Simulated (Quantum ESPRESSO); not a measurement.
**TiH under changes of volume**

One of the cells (9.922 Å³/atom); the others are scaled copies at fixed shape and fractional positions:

```xyz
4
Lattice="2.9475 0.0000 0.0000 0.0000 2.9475 0.0000 0.0000 0.0000 4.5681" Properties=species:S:1:pos:R:3 pbc="T T T"
Ti    0.0000    1.4737    0.0000
Ti    1.4737    0.0000    2.2841
H     0.0000    0.0000    3.4261
H     0.0000    0.0000    1.1420
```

The cell comes from a database or a generator and needn't be the stable form of this composition.

* Program: Quantum ESPRESSO 7.5
* Functional: PBE
* Potentials or basis: SSSP 1.3 efficiency PBE
* Cutoff: 816 eV
* Density cutoff: 6531 eV
* k mesh: 9 × 9 × 6
* Occupations: fermi-dirac, width 0.05 eV
* Spin: no spin polarisation

| volume (Å³/atom) | energy over the lowest point (meV/atom) | pressure (GPa) |
| --- | --- | --- |
| 9.326 | 20.12 | 10.3 |
| 9.525 | ? | ? |
| 9.723 | 2.97 | 3.8 |
| 9.922 | 0.00 | 1.0 |
| 10.120 | 0.31 | -1.5 |
| 10.319 | 3.60 | -3.8 |
| 10.517 | 9.58 | -5.8 |

Task: What does the run at 9.525 Å³/atom give?

Result: Energy over the lowest point 9.55 meV/atom; pressure 6.9 GPa.

Worked out: A Birch-Murnaghan fit of order 3 (a polynomial in V^(-2/3)) to the other rows has its minimum at 10.00 Å³/atom with B0 = V·E''(V) = 128 GPa and B' = 3.9 at fixed shape and positions, which overstates the stiffness. It gives 9.53 meV/atom at 9.525 Å³/atom, against the run's 9.55, and -dE/dV = 6.9 GPa, against 6.9.

Energies are extrapolated to zero smearing.

Timing: 7 timed runs behind this (PBE single point; inputs of 4 atoms) needed 40 to 48 s of wall time each (median 41 s), on one thread of Arm Neoverse V1. Launch command: `OMP_NUM_THREADS=1 pw.x -in pw.in > pw.out`. The hosts were shared, so the times are rough.
